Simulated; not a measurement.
A relaxation computed with an electronic-structure code, from input to last step.

```yaml
crystal:
  lattice:
    - [3.22656033, 0.0, 0.0]
    - [-1.613280165, 2.7942832126, 0.0]
    - [0.0, 0.0, 17.1930038422]
  atoms:
    - { symbol: Ta, position: [0.3333333333, 0.6666666667, 0.0] }
    - { symbol: S, position: [0.6666666667, 0.3333333333, 0.9080224901] }
    - { symbol: S, position: [0.6666666667, 0.3333333333, 0.0919775099] }
basis:
  ecutwfc: 500
kpoints:
  mp_grid: { grid: [18, 18, 4] }
hamiltonian:
  xc: r2scan
scf:
  occupations: { method: gaussian, width: 0.1 }
output:
  forces: true
  stress: true
  eigenvalues: true
  write_density: true
  write_potential: true
  elf: true
  volumetric_format: npy
relax:
  adjacent_minimum: "off"
  f_tol: 0.01
  max_steps: 60
  cell: { stress_tol: 0.1 }
```

```bash
dft run input.yaml --threads 1 --pin off --max-ram 2560MiB --backend cpu --events-out ev --progress --plain --runs-dir out
```

The calculation used DFT r2SCAN, scalar-relativistic, plane waves, PAW.

Of 5 frames 5 are shown, positions in Å and forces in eV/Å; the SCF threshold varies from step to step. Steps run on the plane waves of an earlier cell, with a Pulay correction in the pressure. The basis is chosen afresh for the last frame, the zero of the energies, and at times for earlier ones too; energy and pressure step there, also at an unchanged geometry.

```xyz
3
Lattice="3.2266 0.0000 0.0000 -1.6133 2.7943 0.0000 0.0000 0.0000 17.1930" Properties=species:S:1:pos:R:3:forces:R:3 pbc="T T T" step=1 free_energy_over_end_meV_per_atom=40.29 pressure_GPa=2.59
Ta    0.0000    1.8629    0.0000    0.0000    0.0000    0.0000
S     1.6133    0.9314   15.6116    0.0000    0.0000   -0.0452
S     1.6133    0.9314    1.5814    0.0000    0.0000    0.0452
3
Lattice="3.3840 0.0000 0.0000 -1.6920 2.9306 0.0000 0.0000 0.0000 17.1295" Properties=species:S:1:pos:R:3:forces:R:3 pbc="T T T" step=2 free_energy_over_end_meV_per_atom=12.00 pressure_GPa=-0.05
Ta    0.0000    1.9538    0.0000    0.0000    0.0000    0.0000
S     1.6920    0.9769   15.6218    0.0000    0.0000   -0.5363
S     1.6920    0.9769    1.5077    0.0000    0.0000    0.5363
3
Lattice="3.3404 0.0000 0.0000 -1.6702 2.8929 0.0000 0.0000 0.0000 17.1532" Properties=species:S:1:pos:R:3:forces:R:3 pbc="T T T" step=3 free_energy_over_end_meV_per_atom=0.33 pressure_GPa=-0.03
Ta    0.0000    1.9286    0.0000    0.0000    0.0000    0.0000
S     1.6702    0.9643   15.6059    0.0000    0.0000   -0.0220
S     1.6702    0.9643    1.5473    0.0000    0.0000    0.0220
3
Lattice="3.3370 0.0000 0.0000 -1.6685 2.8900 0.0000 0.0000 0.0000 17.1562" Properties=species:S:1:pos:R:3:forces:R:3 pbc="T T T" step=4 free_energy_over_end_meV_per_atom=0.28 pressure_GPa=0.00
Ta    0.0000    1.9266    0.0000    0.0000    0.0000    0.0000
S     1.6685    0.9633   15.6067    0.0000    0.0000    0.0009
S     1.6685    0.9633    1.5495    0.0000    0.0000   -0.0009
3
Lattice="3.3370 0.0000 0.0000 -1.6685 2.8900 0.0000 0.0000 0.0000 17.1562" Properties=species:S:1:pos:R:3:forces:R:3 pbc="T T T" step=5 free_energy_over_end_meV_per_atom=0.00 pressure_GPa=0.00
Ta    0.0000    1.9266    0.0000    0.0000    0.0000    0.0000
S     1.6685    0.9633   15.6067    0.0000    0.0000    0.0007
S     1.6685    0.9633    1.5495    0.0000    0.0000   -0.0007
```

It took 5.4 min on 1 thread of Intel(R) Xeon(R) Platinum 8259CL CPU @ 2.50GHz (Skylake/Cascade Lake) (shared host), peak memory 0.94 GiB.

Spin–orbit coupling is left out, which can shift energies with elements as heavy as these. Spin polarisation was left out, and a magnetic state may lie lower.